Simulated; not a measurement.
A plane-wave DFT run (scalar-relativistic PAW potentials unless the input names others): input and command.

```yaml
crystal:
  lattice:
    - [0.0, 2.8565, 2.8565]
    - [2.8565, 0.0, 2.8565]
    - [2.8565, 2.8565, 0.0]
  atoms:
    - { symbol: Sn, position: [0.5, 0.5, 0.5] }
    - { symbol: S, position: [0.0, 0.0, 0.0] }
basis:
  ecutwfc: 420
kpoints:
  mp_grid: { grid: [8, 8, 8] }
hamiltonian:
  xc: pbesol
  hubbard: { sites: [{ species: Sn, l: p, u_eff: 40.0 }] }
scf:
  occupations: { method: gaussian, width: 0.05 }
  max_iter: 75
output:
  forces: true
  eigenvalues: true
  stress: true
```

```bash
dft run input.yaml --threads 1 --pin off --max-ram 2560MiB --backend cpu --events-out ev --progress --plain --runs-dir out
```

Abridged log:
```
Basis set: ecut = 420 eV, 941 PW (Γ), exchange–correlation on 60×60×60 points (8 copies of the dense FFT grid, shifted against one another)
Bands: 14, of which v1, the nominal top of the filled ones, is band 10 counted from 1 (9 counted from 0)
Symmetry: 48 space group operations
k-points: 29 of 512
SCF iter   1: F=—  HF=-6815.363814 eV  |F-HF|=—  |Δ(HF+E_count)|=         —  Δρ=6.59e-2  dr2=4.03e0  ethr=3.10e-3  ⟨swp⟩=5.9  Hψ=2300  notcnv=0
SCF iter   2: F=—  HF=-6818.531992 eV  |F-HF|=—  |Δ(HF+E_count)|=    3.17e0  Δρ=2.37e-2  dr2=3.77e-1  ethr=3.10e-3  ⟨swp⟩=4.1  Hψ=1060  notcnv=0
SCF iter   3: F=—  HF=-6821.252800 eV  |F-HF|=—  |Δ(HF+E_count)|=    2.72e0  Δρ=1.14e-2  dr2=1.02e-1  ethr=1.88e-3  ⟨swp⟩=3.7  Hψ=1033  notcnv=0
SCF iter   4: F=—  HF=-6821.339978 eV  |F-HF|=—  |Δ(HF+E_count)|=   8.72e-2  Δρ=2.13e-3  dr2=4.30e-3  ethr=5.09e-4  ⟨swp⟩=3.4  Hψ=942  notcnv=0
SCF iter   5: F=—  HF=-6821.339629 eV  |F-HF|=—  |Δ(HF+E_count)|=   3.48e-4  Δρ=2.43e-4  dr2=2.52e-5  ethr=2.15e-5  ⟨swp⟩=2.9  Hψ=810  notcnv=0
SCF iter   6: F=—  HF=-6821.339642 eV  |F-HF|=—  |Δ(HF+E_count)|=   1.30e-5  Δρ=3.90e-5  dr2=9.71e-7  ethr=1.26e-7  ⟨swp⟩=2.9  Hψ=749  notcnv=0
SCF iter   7: F=—  HF=-6821.339642 eV  |F-HF|=—  |Δ(HF+E_count)|=   1.59e-7  Δρ=1.86e-5  dr2=2.40e-7  ethr=5.00e-10  ⟨swp⟩=9.9  Hψ=2939  notcnv=0
SCF iter   8: F=-6821.339642 eV  HF=-6821.339642 eV  |F-HF|=1.89e-8  |Δ(HF+E_count)|=   2.94e-9  Δρ=8.24e-6  dr2=4.51e-8  ethr=5.00e-10  ⟨swp⟩=6.0  Hψ=1450  notcnv=0
SCF 1 converged in 8 iterations: F = -6821.339642 eV  dr2 = 4.51e-8
SCF converged after 8 iterations
Free energy (F): -6821.339642 eV
Harris-Foulkes:  -6821.339642 eV  (|F-HF|=1.89e-8)
Internal energy: -6821.339642 eV  (E = F + TS)
E sigma→0 (E₀):  -6821.339642 eV
Fermi energy:    11.818152 eV
--- Forces (eV/Å), atoms counted from 1 ---
  atom   1  Sn     0.00000000     0.00000000     0.00000000
  atom   2  S      0.00000000     0.00000000     0.00000000
--- Stress (GPa, compression-positive) ---
       46.868392       0.000000       0.000000
        0.000000      46.868392       0.000000
        0.000000       0.000000      46.868392
  P = ⅓ Tr σ = 46.8684 GPa (468.684 kbar)
Occupation matrices written to <dir>
```

**Question.** Find the fault.

**Answer.** The fault is an enormous or negative U (hamiltonian.hubbard: not typed → {"sites": [{"species": "Sn", "l": "p", "u_eff": 40.0}]}, the first being the value of the sound run). Setting it back cures it. The run converged all the same, with an energy at zero smearing 7.1 eV/atom above the reference's (the Hamiltonian itself differs), pressure 46.87 GPa, largest force 0.000 eV/Å, gap on the mesh 0.99 eV, so convergence alone doesn't show that an input is right. A reference run from the same start on usual settings converged with pressure 0.87 GPa, largest force 0.000 eV/Å, gap on the mesh 0.71 eV.

The run took 6.2 s on 1 thread of Intel(R) Xeon(R) Processor @ 2.50GHz (Skylake/Cascade Lake) (shared host), peak memory 0.33 GiB.